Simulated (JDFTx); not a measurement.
The system is CsH.

```
Cs H
1.0
     0.00000    3.18800    3.18800
     3.18800    0.00000    3.18800
     3.18800    3.18800    0.00000
Cs H
1 1
Direct
  0.00000 0.00000 0.00000
  0.50000 0.50000 0.50000
```

```yaml
Program: JDFTx 1.7.0 (patched build)
Task: single point
Functional: PBEsol
Potentials_or_basis: PseudoDojo-SR-PBEsol-0.4.1-standard with smoothed tails
Cutoff: 980 eV
Density_cutoff: 7837 eV
k_mesh: 7 × 7 × 7
Occupations: fermi-dirac, width 0.05 eV
Spin: no spin polarisation
```

On this cell: pressure -0.5 GPa; largest force zero by symmetry; band gap on the k mesh 2.41 eV, direct.

The same run follows on a disturbed copy (atoms moved at random, drawn with an rms of 0.05 Å):

```
CELL_PARAMETERS angstrom
0.00000 3.18800 3.18800
3.18800 0.00000 3.18800
3.18800 3.18800 0.00000
ATOMIC_POSITIONS crystal
Cs 0.00209 0.00962 0.00221
H 0.50240 0.49244 0.50701
```

Q: What does the disturbed cell give?

A: The energy moves by +0.6 meV/atom; pressure -0.5 GPa; largest force 0.032 eV/Å; band gap on the k mesh 2.41 eV, direct.

Forces on the atoms (eV/Å):
```
Cs  -0.018  0.008 -0.025
H    0.019 -0.008  0.025
```

Caveats: the empty levels aren't tightly converged; spin-orbit coupling is left out, which moves the levels of the heavy elements; an odd mesh through Γ misses points on the zone boundary, where band edges often lie.

Run times: of two timed runs behind this (PBEsol single point; inputs of 2 atoms), the shorter took 58 s of wall time and the longer 7 min, on one thread of Intel Xeon 6975P-C (Granite Rapids). Launch command: `jdftx -c 1 -i CsH.in -o CsH.out`. The hosts were shared, so the times are rough.
